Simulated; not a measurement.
The elements of this relaxed trial crystal are hidden behind letters.

```
lattice vectors (Å)
   0.0000    2.4290    2.4290
   2.4290    0.0000    2.4290
   2.4290    2.4290    0.0000
fractional positions
X 0.5000 0.5000 0.5000
Z 0.0000 0.0000 0.0000
```

Computed with DFT PBE, scalar-relativistic, plane waves, PAW. Plane waves to 420 eV, a 20×20×20 mesh through Γ for the 2-atom cell and 0.10 eV Gaussian smearing; no spin polarisation.

```
Space group                                 : Fm-3m (No. 225)
Conventional cell                           : a = 4.858 Å
Volume per atom                             : 14.33 Å³
Density                                     : 4.96 g/cm³
Energy over the elements                    : −0.03 eV/atom
Gap on the 20×20×20 mesh of the 2-atom cell : 0 eV (a metal)
```

Energies are uncorrected and count from the elements' standard states at the same level.

Task: X is a p-block element of period 3 and Z is a d-block element of period 4. Which elements are they?

Result: X = Al, Z = Ni, so the formula is AlNi, here in the rock salt type. Density times volume gives a mean mass of 4.96 × 14.33/1.6605 = 42.8 u per atom, and this set has 42.8 u. Al is surrounded by 6 Ni at 2.43 Å; Ni is surrounded by 6 Al at 2.43 Å. Other sets within the hints have nearly the same mass, so mass alone doesn't settle it; this one was computed.

Trial moments died out on the coarse mesh, so the last step has no spin; another magnetic start might hold. Symmetry constrained the relaxation, so the result can be a saddle point. Another cell of AlNi relaxed alike, in Pm-3m (a Materials Project cell), lies 0.63 eV/atom lower, so this cell isn't the stable form at this level.

Wall-clock times with 2 atoms in the input, where recorded: PBE single point, 3 s; PBE cell relaxation (3 runs), 12 s to 1.8 min each. They ran on one thread of Intel Xeon at 2.7 GHz. Launch command: `dft run input.yaml --threads 1 --pin off --max-ram 2560MiB --backend cpu --events-out ev --progress --plain --runs-dir out`. Each time covers all that its run computed. The hosts were shared, and the program was a development build.
